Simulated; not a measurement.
## SbPd: frozen-core PAW against all-electron methods

```
Sb Pd
1.0
     4.07000    0.00000    0.00000
    -2.03500    3.52472    0.00000
     0.00000    0.00000    5.58200
Sb Pd
2 2
Cartesian
  0.0000 2.3498 1.3955
  2.0350 1.1749 4.1865
  0.0000 0.0000 0.0000
  0.0000 0.0000 2.7910
```

Atom numbers follow the list: Sb1, Sb2, Pd3, Pd4.

The conventional cell has a = 4.070 Å, b = 4.070 Å, c = 5.582 Å, α = 90.00°, β = 90.00°, γ = 120.00°. Around Sb (atom 1) lie 6 Pd at 2.73 Å. Pd (atom 3) is surrounded by 6 Sb at 2.73 Å and 2 Pd at 2.79 Å.

The cell comes from COD entry 9008907, which wasn't checked; take it as a given geometry. It is an old determination, and later ones may differ.

Spin polarisation is left out, and whether a magnetic state lies lower isn't shown here.

Spin–orbit coupling is left out, though it moves levels of the heavy atoms by tenths of an eV or more.

Levels of theory: DFT, PBE, PAW with the program's default frozen-core files, scalar-relativistic; DFT, PBE, all-electron PAW with datasets made for the crystal, scalar-relativistic; DFT, PBE, all-electron LAPW, scalar-relativistic.

For PAW: a Γ-centred 9×9×6 k mesh, Fermi–Dirac smearing of 0.05 eV, cutoff 420 eV, no spin polarisation. The crystal-made all-electron datasets (AE datasets) take a cutoff of 260 eV at this cell. LAPW targets a basis error of 1 meV/atom. The runs share mesh, smearing and spin set-up. Plane-wave (PAW) pressures include the program's estimate of the Pulay term.

Stress and pressure are positive in compression.

No spin–orbit coupling: at heavy atoms the gradients can be off by tens of per cent for that reason.

In a metal, gradients converge slowly with the k mesh: the values move by tens of per cent from one mesh to another, at times in sign, so only the comparison on one mesh counts.

Levels count from the Fermi level.

```tsv
quantity	PAW	AE datasets	LAPW
pressure (GPa)	6.50	6.48	6.48
stress xx (GPa)	6.52	6.51	6.51
stress zz (GPa)	6.44	6.41	6.41
highest filled level at Γ (eV)	-0.109	-0.110	-0.110
lowest empty level at Γ (eV)	0.607	0.606	0.606
highest filled level at L (eV)	-2.729	-2.729	-2.729
lowest empty level at L (eV)	0.474	0.473	0.473
field gradient Vzz at Sb1 (10²¹ V/m²)	?	5.18	–
field gradient Vzz at Pd3 (10²¹ V/m²)	?	?	–
```

Task: What belongs in the row "field gradient Vzz at Pd3 (10²¹ V/m²)", column "AE datasets"?

Result: -4.03.

Task: What belongs in the row "field gradient Vzz at Pd3 (10²¹ V/m²)", column "PAW"?

Result: -4.12.

Task: What belongs in the row "field gradient Vzz at Sb1 (10²¹ V/m²)", column "PAW"?

Result: 5.10.

Time and hardware: 3 timed runs behind this (inputs of 4 atoms) took 32 to 78 s of wall time each, on one thread of Intel Xeon 6975P-C (Granite Rapids). Launch command: `dft run input.yaml --threads 1 --pin off --max-ram 4096MiB --backend cpu --events-out ev --progress --plain --runs-dir out`. The hosts were shared with other jobs. The program was a development build.
